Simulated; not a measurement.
# ZrRu: the crystal squeezed far

Aim: compress ZrRu step by step, far beyond the usual range, and follow pressure and electronic structure. The runs shown use LAPW, norm-conserving and crystal datasets. Companion runs by PAW are cited. Its runs: the reference run (LAPW); volume scaled by 1 (norm-conserving); volume scaled by 0.8 (LAPW); volume scaled by 0.65 (LAPW); volume scaled by 0.45 (LAPW and crystal datasets).

Computed with an electronic-structure code (DFT PBE, with the methods named in each step, unless a step's input says otherwise).

1 further run of the same task is left out (it didn't finish).

## 1. The starting structure

It takes space group Pm-3m (No. 221, cubic). The conventional cell has a = 3.253 Å, b = 3.253 Å, c = 3.253 Å, α = 90.00°, β = 90.00°, γ = 90.00°. Around Zr (site symmetry m-3m) lie 8 Ru at 2.82 Å. Ru (site symmetry m-3m) has 8 Zr at 2.82 Å as nearest neighbours.

As a file:

```cif
data_structure
_symmetry_space_group_name_H-M 'Pm-3m'
_symmetry_Int_Tables_number 221
_cell_length_a 3.2530
_cell_length_b 3.2530
_cell_length_c 3.2530
_cell_angle_alpha 90.000
_cell_angle_beta 90.000
_cell_angle_gamma 90.000
_cell_volume 34.42
loop_
_atom_site_label
_atom_site_type_symbol
_atom_site_symmetry_multiplicity
_atom_site_Wyckoff_symbol
_atom_site_fract_x
_atom_site_fract_y
_atom_site_fract_z
_atom_site_occupancy
Zr1 Zr 1 b 0.50000 0.50000 0.50000 1
Ru1 Ru 1 a 0.00000 0.00000 0.00000 1
```

The file gives the conventional cell by its symmetry; the runs use the cell typed in the input.

Whether this phase is the stable one at these pressures isn't tested.

Atoms are numbered in the order of the input: Zr1, Ru2.

## 2. The reference volume, LAPW

input.yaml

```yaml
crystal:
  lattice:
    - [3.253, 0.0, 0.0]
    - [0.0, 3.253, 0.0]
    - [0.0, 0.0, 3.253]
  atoms:
    - { symbol: Zr, position: [0.5, 0.5, 0.5] }
    - { symbol: Ru, position: [0.0, 0.0, 0.0] }
kpoints:
  mp_grid: { grid: [11, 11, 11] }
  band_path:
    path:
      - [0.0, 0.0, 0.0]
      - [0.0, 0.5, 0.0]
      - [0.5, 0.5, 0.0]
      - [0.0, 0.0, 0.0]
      - [0.5, 0.5, 0.5]
      - [0.0, 0.5, 0.0]
      - [0.5, 0.5, 0.5]
      - [0.5, 0.5, 0.0]
    npoints: 14
scf:
  occupations: { method: fermi_dirac, width: 0.05 }
hamiltonian:
  xc: pbe
  pseudopotentials: { kind: all_electron, lapw: { basis_error: 0.001 } }
output:
  forces: true
  stress: true
  eigenvalues: true
  populations: true
```

Command:

```console
$ dft run input.yaml --threads 1 --pin off --max-ram 2048MiB --backend cpu --events-out ev --progress --plain --runs-dir out
```

The log of the run (excerpt; [...] marks lines left out):

```text
Zr: projections on atomic orbitals take those of the free atom 1s2 2s2 2p6 3s2 3p6 3d10 4s2 4p6 4d2 5s2, of charge +0.00 (hamiltonian.pseudopotentials.projection_atoms)
Ru: projections on atomic orbitals take those of the free atom 1s2 2s2 2p6 3s2 3p6 3d10 4s2 4p6 4d7 5s1, of charge +0.00 (hamiltonian.pseudopotentials.projection_atoms)
LAPW: plane waves up to 7.805 Å⁻¹, error target 1.0e-3 eV per atom; small_component_spin mean_spin; Zr in spheres of 1.371 Å, 28 of its electrons in bands, Dirac shells []; Ru in spheres of 1.446 Å, 26 of its electrons in bands, Dirac shells []
[...]
Pseudopotentials: kind: all_electron
Pseudopotential: Zr, LAPW, valence charge 28, Koelling and Harmon's equation, gaussian nucleus
Pseudopotential: Ru, LAPW, valence charge 26, Koelling and Harmon's equation, gaussian nucleus
Functional definition: PBE
[...]
Crystal: 2 atoms, lattice volume = 34.423 Å³
Basis set: ecut = 232.09815543002327 eV, 257 PW (Γ), exchange–correlation at level 2
Bands: 33, of which v1, the nominal top of the filled ones, is band 27 counted from 1 (26 counted from 0)
Symmetry: 48 space group operations
Space group: Pm-3m (ITA 221), of the structure as read, at distance tolerance 3.3e-5 Å
k-points: 56 of 1331
[...]
SCF iter   1: F=—  HF=-221224.519443 eV  |F-HF|=—  |Δ(HF+E_count)|=         —  Δρ=4.60e-2  dr2=8.33e-1  ethr=1.54e-3  ⟨swp⟩=2.0  Hψ=11500  notcnv=0
[...]
the basis was enlarged: its passes take 372.1 KiB over the memory plan, 1 of 1 planned eigensolver slots
[...]
SCF iter  11: F=-221223.596505 eV  HF=-221223.596505 eV  |F-HF|=1.81e-8  |Δ(HF+E_count)|=   3.05e-7  Δρ=5.75e-6  dr2=1.94e-8  ethr=1.94e-9  ⟨swp⟩=2.0  Hψ=5504  notcnv=0
[...]
NSCF: frozen V_eff on 99 k-points
SCF converged after 11 iterations
Free energy (F): -221223.596505 eV
[...]
E sigma→0 (E₀):  -221223.593637 eV
Entropy (-TS):   -0.005736 eV (-2.868 meV/atom)
Fermi energy:    20.992673 eV
[...]
--- Forces (eV/Å), atoms counted from 1 ---
  atom   1  Zr     0.00000000     0.00000000    -0.00000000
  atom   2  Ru    -0.00000000     0.00000000     0.00000000
[...]
--- Stress (GPa, compression-positive) ---
        2.895807       0.000000       0.000000
        0.000000       2.895807       0.000000
        0.000000       0.000000       2.895807
  P = ⅓ Tr σ = 2.8958 GPa (28.958 kbar)
--- Band table (eV; the first three rows and the last of 56) ---
[...]
--- Löwdin populations: 2 sites ---
  site symbol       q [e]
     0     Zr     39.7268
     1     Ru     44.1304
  spilling = 0.001699 (of n_electrons = 84.000000)
```

Wall time 19 s (1 thread of Intel Xeon Platinum 8488C (Sapphire Rapids), shared host); peak memory 0.43 GiB.

This run gives: pressure 2.90 GPa; no gap.

At the corners of the path (eV, zero at the Fermi level):

```tsv
point	band 24	band 25	band 26	band 27	band 28	band 29	band 30
Γ	-4.81	-1.62	-1.62	-1.62	1.79	1.79	4.84
X	-3.17	-1.68	-1.68	-1.08	-0.91	1.10	1.10
M	-3.10	-3.10	0.04	0.64	1.61	1.61	2.44
Γ	-4.81	-1.62	-1.62	-1.62	1.79	1.79	4.84
R	-2.69	-1.91	-1.91	-1.91	0.11	0.11	5.23
X	-3.17	-1.68	-1.68	-1.08	-0.91	1.10	1.10
R	-2.69	-1.91	-1.91	-1.91	0.11	0.11	5.23
M	-3.10	-3.10	0.04	0.64	1.61	1.61	2.44
```

## 3. Volume scaled by 1, norm-conserving

input.yaml

```yaml
crystal:
  lattice:
    - [3.253, 0.0, 0.0]
    - [0.0, 3.253, 0.0]
    - [0.0, 0.0, 3.253]
  atoms:
    - { symbol: Zr, position: [0.5, 0.5, 0.5] }
    - { symbol: Ru, position: [0.0, 0.0, 0.0] }
kpoints:
  mp_grid: { grid: [11, 11, 11] }
scf:
  occupations: { method: fermi_dirac, width: 0.05 }
hamiltonian:
  xc: pbe
  pseudopotentials: { kind: nc }
output:
  forces: true
  stress: true
  eigenvalues: true
  populations: true
```

Command:

```console
$ dft run input.yaml --threads 1 --pin off --max-ram 2048MiB --backend cpu --events-out ev --progress --plain --runs-dir out
```

The log of the run (excerpt; [...] marks lines left out):

```text
[...]
Pseudopotentials: kind: nc
Pseudopotential: Zr, nc, valence charge 12, recommended cutoff 897.975746 eV (normal), Zr.nc.paw
Pseudopotential: Ru, nc, valence charge 16, recommended cutoff 1142.878222 eV (normal), Ru.nc.paw
[... 1 set-up line as earlier in the session ...]
[...]
Crystal: 2 atoms, lattice volume = 34.423 Å³
Basis set: ecut = 1142.878222 eV, 2969 PW (Γ), exchange–correlation on 72×72×72 points (8 copies of the dense FFT grid, shifted against one another)
Bands: 18, of which v1, the nominal top of the filled ones, is band 14 counted from 1 (13 counted from 0)
[... 2 set-up lines as earlier in the session ...]
k-points: 56 of 1331
[...]
SCF iter   1: F=—  HF=-4133.895282 eV  |F-HF|=—  |Δ(HF+E_count)|=         —  Δρ=2.66e-1  dr2=4.11e1  ethr=3.10e-3  ⟨swp⟩=6.8  Hψ=5413  notcnv=0
[...]
SCF converged after 10 iterations
Free energy (F): -4129.016633 eV
[...]
E sigma→0 (E₀):  -4129.013762 eV
Entropy (-TS):   -0.005742 eV (-2.871 meV/atom)
Fermi energy:    19.060799 eV
[...]
--- Forces (eV/Å), atoms counted from 1 ---
  atom   1  Zr     0.00000000     0.00000000     0.00000000
  atom   2  Ru    -0.00000000    -0.00000000     0.00000000
[...]
--- Stress (GPa, compression-positive) ---
        2.908585      -0.000000       0.000000
       -0.000000       2.908585       0.000000
        0.000000       0.000000       2.908585
  P = ⅓ Tr σ = 2.9086 GPa (29.086 kbar)
--- Band table (eV; the first three rows and the last of 56) ---
  k-point 0: bands = ["-53.5076", "-29.7975", "-23.4964", "-23.4964", "-23.4964", "-7.6381", "-7.6381", "-7.6381", "12.3294", "14.2522", "14.2522", "17.4443", "17.4443", "17.4443", "20.8495", "20.8495", "23.9049", "23.9049"]
[...]
--- Löwdin populations: 2 sites ---
  site symbol       q [e]
     0     Zr     11.7236
     1     Ru     16.1271
  spilling = 0.005333 (of n_electrons = 28.000000)
```

Run time: 6.5 s. Hardware: 1 thread of Intel Xeon Platinum 8488C (Sapphire Rapids), shared host; peak memory 0.38 GiB.

Read from it: pressure 2.91 GPa; no gap.

## 4. Volume scaled by 0.8, LAPW

input.yaml

```yaml
crystal:
  lattice:
    - [3.0198176952, 0.0, 0.0]
    - [0.0, 3.0198176952, 0.0]
    - [0.0, 0.0, 3.0198176952]
  atoms:
    - { symbol: Zr, position: [0.5, 0.5, 0.5] }
    - { symbol: Ru, position: [0.0, 0.0, 0.0] }
kpoints:
  mp_grid: { grid: [11, 11, 11] }
  band_path:
    path:
      - [0.0, 0.0, 0.0]
      - [0.0, 0.5, 0.0]
      - [0.5, 0.5, 0.0]
      - [0.0, 0.0, 0.0]
      - [0.5, 0.5, 0.5]
      - [0.0, 0.5, 0.0]
      - [0.5, 0.5, 0.5]
      - [0.5, 0.5, 0.0]
    npoints: 6
scf:
  occupations: { method: fermi_dirac, width: 0.05 }
hamiltonian:
  xc: pbe
  pseudopotentials: { kind: all_electron, lapw: { basis_error: 0.001 } }
output:
  forces: true
  stress: true
  eigenvalues: true
  populations: true
```

Command:

```console
$ dft run input.yaml --threads 1 --pin off --max-ram 2048MiB --backend cpu --events-out ev --progress --plain --runs-dir out
```

The log of the run (excerpt; [...] marks lines left out):

```text
Zr: projections on atomic orbitals take those of the free atom 1s2 2s2 2p6 3s2 3p6 3d10 4s2 4p6 4d2 5s2, of charge +0.00 (hamiltonian.pseudopotentials.projection_atoms)
Ru: projections on atomic orbitals take those of the free atom 1s2 2s2 2p6 3s2 3p6 3d10 4s2 4p6 4d7 5s1, of charge +0.00 (hamiltonian.pseudopotentials.projection_atoms)
LAPW: plane waves up to 8.422 Å⁻¹, error target 1.0e-3 eV per atom; small_component_spin mean_spin; Zr in spheres of 1.266 Å, 30 of its electrons in bands, Dirac shells []; Ru in spheres of 1.349 Å, 26 of its electrons in bands, Dirac shells []
[...]
[... 1 set-up line as earlier in the session ...]
Pseudopotential: Zr, LAPW, valence charge 30, Koelling and Harmon's equation, gaussian nucleus
[... 2 set-up lines as earlier in the session ...]
[...]
Crystal: 2 atoms, lattice volume = 27.539 Å³
[...]
SCF iter  10: F=-221222.258145 eV  HF=-221222.258145 eV  |F-HF|=1.92e-8  |Δ(HF+E_count)|=   2.71e-8  Δρ=6.35e-6  dr2=1.76e-8  ethr=7.49e-11  ⟨swp⟩=2.0  Hψ=5669  notcnv=0
[...]
NSCF: frozen V_eff on 43 k-points
SCF converged after 10 iterations
Free energy (F): -221222.258145 eV
[...]
E sigma→0 (E₀):  -221222.256770 eV
Entropy (-TS):   -0.002749 eV (-1.374 meV/atom)
Fermi energy:    27.017306 eV
[...]
--- Forces (eV/Å), atoms counted from 1 ---
  atom   1  Zr    -0.00000000     0.00000000    -0.00000000
  atom   2  Ru    -0.00000000    -0.00000000     0.00000000
[...]
--- Stress (GPa, compression-positive) ---
       71.416831      -0.000000       0.000000
       -0.000000      71.416831       0.000000
        0.000000       0.000000      71.416831
  P = ⅓ Tr σ = 71.4168 GPa (714.168 kbar)
--- Band table (eV; the first three rows and the last of 56) ---
[...]
--- Löwdin populations: 2 sites ---
  site symbol       q [e]
     0     Zr     39.8707
     1     Ru     44.0252
  spilling = 0.001239 (of n_electrons = 84.000000)
```

It took 17 s on 1 thread of Intel Xeon Platinum 8488C (Sapphire Rapids), shared host; peak memory 0.44 GiB.

Result: pressure 71.42 GPa; no gap.

## 5. Volume scaled by 0.65, LAPW

Edit input.yaml of step 4 so:

```diff
@@ -2,5 +2,5 @@
   lattice:
-    - [3.0198176952, 0.0, 0.0]
-    - [0.0, 3.0198176952, 0.0]
-    - [0.0, 0.0, 3.0198176952]
+    - [2.8178758097, 0.0, 0.0]
+    - [0.0, 2.8178758097, 0.0]
+    - [0.0, 0.0, 2.8178758097]
   atoms:
```

Command:

```console
$ dft run input.yaml --threads 1 --pin off --max-ram 2048MiB --backend cpu --events-out ev --progress --plain --runs-dir out
```

The log of the run (excerpt; [...] marks lines left out):

```text
Zr: projections on atomic orbitals take those of the free atom 1s2 2s2 2p6 3s2 3p6 3d10 4s2 4p6 4d2 5s2, of charge +0.00 (hamiltonian.pseudopotentials.projection_atoms)
Ru: projections on atomic orbitals take those of the free atom 1s2 2s2 2p6 3s2 3p6 3d10 4s2 4p6 4d7 5s1, of charge +0.00 (hamiltonian.pseudopotentials.projection_atoms)
LAPW: plane waves up to 9.026 Å⁻¹, error target 1.0e-3 eV per atom; small_component_spin mean_spin; Zr in spheres of 1.176 Å, 30 of its electrons in bands, Dirac shells []; Ru in spheres of 1.265 Å, 32 of its electrons in bands, Dirac shells []
[...]
[... 2 set-up lines as earlier in the session ...]
Pseudopotential: Ru, LAPW, valence charge 32, Koelling and Harmon's equation, gaussian nucleus
[... 1 set-up line as earlier in the session ...]
[...]
Crystal: 2 atoms, lattice volume = 22.375 Å³
[...]
SCF iter   9: F=-221218.161558 eV  HF=-221218.161559 eV  |F-HF|=7.65e-8  |Δ(HF+E_count)|=   3.10e-8  Δρ=1.41e-5  dr2=4.75e-8  ethr=3.41e-10  ⟨swp⟩=2.0  Hψ=6280  notcnv=0
[...]
NSCF: frozen V_eff on 43 k-points
SCF converged after 9 iterations
Free energy (F): -221218.161558 eV
[...]
E sigma→0 (E₀):  -221218.158033 eV
Entropy (-TS):   -0.007051 eV (-3.526 meV/atom)
Fermi energy:    33.773975 eV
[...]
--- Forces (eV/Å), atoms counted from 1 ---
  atom   1  Zr    -0.00000000    -0.00000000    -0.00000000
  atom   2  Ru    -0.00000000     0.00000000     0.00000000
[...]
--- Stress (GPa, compression-positive) ---
      200.734974      -0.000000       0.000000
       -0.000000     200.734974       0.000000
        0.000000       0.000000     200.734974
  P = ⅓ Tr σ = 200.7350 GPa (2007.350 kbar)
--- Band table (eV; the first three rows and the last of 56) ---
[...]
--- Löwdin populations: 2 sites ---
  site symbol       q [e]
     0     Zr     39.9948
     1     Ru     43.9151
  spilling = 0.001073 (of n_electrons = 84.000000)
```

Wall time 17 s (1 thread of Intel Xeon Platinum 8488C (Sapphire Rapids), shared host); peak memory 0.44 GiB.

This run gives: pressure 200.73 GPa; no gap.

[end of part 1 of 2]
